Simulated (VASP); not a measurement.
ScS:

```
CELL_PARAMETERS angstrom
0.00000 2.58300 2.58300
2.58300 0.00000 2.58300
2.58300 2.58300 0.00000
ATOMIC_POSITIONS crystal
Sc 0.50000 0.50000 0.50000
S 0.00000 0.00000 0.00000
```

- Program: VASP 6.6.1
- Task: relaxation of cell and atoms
- Functional: vdW-DF2
- Potentials or basis: VASP PAW PBE potentials, release 64 (Sc_sv, S)
- Cutoff: 600 eV
- k mesh: 9 × 9 × 9
- Occupations: fermi-dirac, width 0.05 eV
- Spin: no spin polarisation

At the start: pressure 10.8 GPa; volume 17.23 Å³/atom.

**Question.** Where does the relaxation end?

**Answer.** Over 3 steps the energy falls by 55.8 meV/atom and the volume is 19.05 Å³/atom (+10.5 %); space group Fm-3m (No. 225, to 0.05 Å).

Step by step:
```tsv
step	energy change (eV)	largest force (eV/Å)	pressure (GPa)	volume (Å³)
1	0.0000	0.0000	10.76	34.47
2	-0.0727	0.0000	-4.76	40.57
3	-0.1115	0.0000	-0.01	38.10
```

Final structure:
```xyz
2
Lattice="0.0000 2.6708 2.6708 2.6708 0.0000 2.6708 2.6708 2.6708 0.0000" Properties=species:S:1:pos:R:3 pbc="T T T"
Sc    2.6708    2.6708    2.6708
S     0.0000    0.0000    0.0000
```

Caveat: the PAW data sets were made with another functional, which shifts forces and pressure a little; the volume moved by +11 % from the deposited cell, more than functionals usually miss.

Time and hardware: the vdW-DF2 cell relaxation behind this (2 atoms in its input) took 5.2 min on one MPI rank of Intel Xeon Platinum 8559C (Emerald Rapids). Command: `mpirun -np 1 vasp_std > vasp.out`. The host was shared with other jobs.
